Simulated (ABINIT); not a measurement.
Runs of ABINIT 10.8.3 (patched build) on TiSi. Symmetry: Amm2, No. 38, orthorhombic system. The conventional cell has a = 3.799 Å, b = 3.613 Å, c = 4.279 Å, α = 90.00°, β = 90.00°, γ = 90.00°. Ti (site symmetry mm2) is surrounded by 8 Si at 2.62 to 2.90 Å and 4 Ti at 2.80 Å. Si (site symmetry mm2) is surrounded by 8 Ti at 2.62 to 2.90 Å and 4 Si at 2.80 Å. The cell comes from a database or a generator and needn't be the stable form of this composition.

```csv
task,level,potentials or basis,cell,cutoff (eV),cell freedom (optcell),cutoff smearing ecutsm (Ha),optimiser (ionmov),force stop (Ha/bohr),fine-grid cutoff,gap on the mesh (eV),pressure (GPa),relaxed volume (Å³/atom),largest force (eV/Å)
relaxation of cell and atoms,PBE,JTH PAW PBE v2.0,relaxed,408,2,0.5,22,0.0002,816.342 eV,none,0.0,14.66,-
single point,PBEsol,PseudoDojo NC SR PBEsol v0.4.1 standard,as given,1143,-,-,-,-,-,none,-4.5,-,(a)
relaxation of cell and atoms,PBE+D2,JTH PAW PBE v2.0,relaxed,408,2,0.5,22,0.0002,816.342 eV,none,0.0,(b),-
single point,PBEsol,PseudoDojo NC SR PBEsol v0.4.1 standard,"atoms moved at random, drawn with an rms of 0.05 Å",1143,-,-,-,-,-,none,-4.5,-,0.07
relaxation of cell and atoms,PBE+D3,JTH PAW PBE v2.0,relaxed,408,2,0.5,22,0.0002,816.342 eV,none,0.0,14.05,-
relaxation of cell and atoms,PBE+D3(BJ),JTH PAW PBE v2.0,relaxed,408,2,0.5,22,0.0002,816.342 eV,none,0.0,13.92,-
```

Alike in all rows: no spin polarisation; k mesh 7 × 10 × 10; smearing fermi-dirac 0.05 eV.

Question: Fill in the values left out.

Answer: (a) 0.04; (b) 14.39.

Caveats: pairwise dispersion overbinds metals, which lowers pressure and volume (some runs).

A gap of «none» marks a metal or a gap under the smearing width.

Wall-clock times with 2 atoms in the input: PBE cell relaxation, 3.3 min; PBE+D2 cell relaxation, 3.4 min; PBE+D3(BJ) cell relaxation, 3.5 min; PBE+D3 cell relaxation, 3.6 min; PBEsol single point (2 runs), 1.9 to 6.1 min each. They ran on one thread of Arm Neoverse V1. Launch command: `abinit run.abi > log 2>&1`. Each time covers all that its run computed. The hosts were shared with other jobs.
